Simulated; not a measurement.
Carriers in KCl (Fm-3m)

```xyz
2
Lattice="0.0000 3.1465 3.1465 3.1465 0.0000 3.1465 3.1465 3.1465 0.0000" Properties=species:S:1:pos:R:3 pbc="T T T"
K     0.0000    0.0000    0.0000
Cl    3.1465    3.1465    3.1465
```

The conventional cell has a = 6.293 Å, b = 6.293 Å, c = 6.293 Å, α = 90.00°, β = 90.00°, γ = 90.00°. K (atom 1) is surrounded by 6 Cl at 3.15 Å. Cl (atom 2) is surrounded by 6 K at 3.15 Å.

Level of theory, where no other is named: r²SCAN, all-electron LAPW, scalar-relativistic. k mesh 6×6×6, fixed occupations, basis error target 1 meV/atom. The cell was relaxed by PAW under this functional.

Extrema are searched on a 12×12×12 mesh and refined by Newton steps; masses come from band slopes 0.005 Å⁻¹ away, 1/m* = (1/ħ²) d²E/dk², negative for holes (the finite step makes the lightest masses up to about 3 % heavy). k is in units of the reciprocal vectors.

Where are the band edges, and is the gap direct?

The valence maximum lies at Gamma (0.000, 0.000, 0.000) and the conduction minimum at Gamma (0.000, 0.000, 0.000), so the generalised Kohn-Sham gap of 5.827 eV is direct.

What are the electron masses at the edge?

The principal masses are 0.448, 0.448, 0.448 mₑ. One valley has a density-of-states mass (m₁m₂m₃)^(1/3) = 0.448; the direction-averaged conductivity mass 3/Σ(1/mᵢ) is 0.448 mₑ.

Several bands lie at or near the hole edge, or its surface isn't an ellipsoid. What are the masses by direction?

```tsv
direction	branch from the edge	its level at the point (eV from the edge)	m*/mₑ
100	1	0.000	-5.11
100	2	0.000	-5.11
100	3	0.000	-0.742
110	1	0.000	-5.11
110	2	0.000	-2.86
110	3	0.000	-0.838
111	1	0.000	-3.35
111	2	0.000	-3.35
111	3	0.000	-0.876
11-2	1	0.000	-4.05
11-2	2	0.000	-3.42
11-2	3	0.000	-0.834
```

Along the Cartesian direction 010 the conduction slope is 0.08507 eV·Å one step out. What is it four steps out, and what does that say?

0.3397 eV·Å, 3.994 times the first; a parabola would give 4, so the band is nearly parabolic here.

What electronic dielectric constant and refractive index follow from the same bands (independent particles)?

ε∞ = (2.42, 2.42, 2.42), so n ≈ √ε∞ = 1.56 (mean over directions) well under the gap and the normal reflectivity is ((n − 1)/(n + 1))² = 0.047. Local fields, left out here, lower ε∞ by several per cent.

What gap does PAW give in the same cell?

5.826 eV, -1 meV from the LAPW value.

Cells strained by ±0.5 % (all lengths, zz alone, equal engineering shears γ in yz, zx, xy; ions relaxed) give deformation potentials. How do the edge levels move, in eV per unit strain against the centre of the top valence set?

| point | k | side | bands | level (eV) | d/dlnV | d/dε_zz | d/dγ | split/ε_zz | split/γ |
| --- | --- | --- | --- | --- | --- | --- | --- | --- | --- |
| Gamma | 0.00 0.00 0.00 | valence | 3 | 0.000 | 0.00 | 0.00 | 0.00* | 0.75 | 2.88 |
| Gamma | 0.00 0.00 0.00 | conduction | 1 | 5.827 | -3.55 | -3.54 | 0.00* | – | – |
| X | -0.50 0.00 -0.50 | valence | 2 | -0.226 | 0.21 | -0.22 | 0.00* | 0.06 | 2.65 |
| X | -0.50 0.00 -0.50 | conduction | 1 | 7.025 | 0.90 | 0.30 | 0.00* | – | – |
| X | -0.50 -0.50 0.00 | valence | 2 | -0.226 | 0.21 | 1.06 | 0.00* | 0.00 | 2.65 |
| X | -0.50 -0.50 0.00 | conduction | 1 | 7.025 | 0.90 | 2.10 | 0.00* | – | – |
| L | -0.50 0.00 0.00 | valence | 2 | -0.322 | 0.80 | 0.80 | -0.74 | 0.06 | 2.76 |
| L | -0.50 0.00 0.00 | conduction | 1 | 8.113 | -2.89 | -2.89 | -0.21 | – | – |
| L | -0.50 -0.50 -0.50 | valence | 2 | -0.322 | 0.80 | 0.80 | 2.23 | 0.06 | 0.00 |
| L | -0.50 -0.50 -0.50 | conduction | 1 | 8.113 | -2.89 | -2.89 | 0.64 | – | – |

For the triplet at Γ the single level moves against the pair by 3bε_zz and by 3√3 d (γ/2), so b = -0.25 eV and d = -1.11 eV.

Sets with another level within 0.15 eV are left out, since it mixes in under strain; the reference set stays in any case. Entries marked * vanish by symmetry to first order; what they show is the residue of the finite step. These cells use a basis error target of 0.5 meV/atom.

Keep in mind: semilocal gaps are low, and what follows the gap (onsets, screening, light masses) shifts with it; without spin-orbit coupling, bands that meet at the valence top are not the light and heavy holes of experiment; the frozen-core PAW files of the compared runs were fitted under PBE, their cores solved anew for this functional.

Timing: 12 timed runs behind this (inputs of 2 atoms) took 3.8 to 45 s of wall time each (median 6.7 s), on one thread of Arm Neoverse V2. Of these: r2SCAN band structure, 45 s. Launch command: `dft run input.yaml --threads 1 --pin off --max-ram 3072MiB --backend cpu --events-out ev --progress --plain --runs-dir out`. The hosts were shared with other jobs. The program was a development build.
